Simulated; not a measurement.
CsCl: deformation potentials from a series

```xyz
2
Lattice="0.0000 3.5100 3.5100 3.5100 0.0000 3.5100 3.5100 3.5100 0.0000" Properties=species:S:1:pos:R:3 pbc="T T T"
Cs    0.0000    0.0000    0.0000
Cl    3.5100    3.5100    3.5100
```

Atoms are numbered in the order listed.

The conventional cell has a = 7.020 Å, b = 7.020 Å, c = 7.020 Å, α = 90.00°, β = 90.00°, γ = 90.00°. Cs (atom 1) has 6 Cl at 3.51 Å as nearest neighbours. Around Cl (atom 2) lie 6 Cs at 3.51 Å.

The cell is COD entry 9008620, as deposited and not checked against the literature; nothing was relaxed.

No spin–orbit coupling, which matters for the heavy atoms here.

The calculation used DFT, LDA, all-electron LAPW, scalar-relativistic.

The runs use a Γ-centred 6×6×6 k mesh, Fermi–Dirac smearing of 0.02 eV, basis error target 0.5 meV/atom, no spin polarisation.

The strain is applied along the Cartesian axes of the cell as listed (the other components stay zero). Fractional coordinates are held (clamped ions).

Only quantities that a quadratic follows smoothly over the whole series are listed; rougher ones are left out.

```csv
εzz,"direct gap at Γ, from the mean of the top three filled levels (eV)",singlet less doublet of the top filled triplet at Γ (eV)
-0.0200,4.551,0.043
0.0000,4.495,0.000
0.0100,4.466,-0.017
0.0200,4.437,-0.032
```

Question: Fit the series and give the slopes at zero strain.

Answer: Least-squares fits y = p0 + p1 x + p2 x² to the rows give direct gap at Γ, from the mean of the top three filled levels (eV): p1 = -2.85, p2 = -2.3; singlet less doublet of the top filled triplet at Γ (eV): p1 = -1.87, p2 = 13. Without spin–orbit coupling the singlet lies 3b(εzz − εxx) above the doublet in the usual convention, so the shear deformation potential is b = -0.62 eV.

Question: One run, at εzz = -0.0100, is withheld. Predict its row.

Answer: The fits give 4.523, 0.020; the run gave 4.523, 0.020.

Run times: 5 timed runs behind this (inputs of 2 atoms) took 8.1 to 11 s of wall time each (median 8.2 s), on one thread of Arm Neoverse V1 or Arm Neoverse V2. Launch command: `dft run input.yaml --threads 1 --pin off --max-ram 3072MiB --backend cpu --events-out ev --progress --plain --runs-dir out`. The hosts were shared, so the times are rough. The program was a development build.
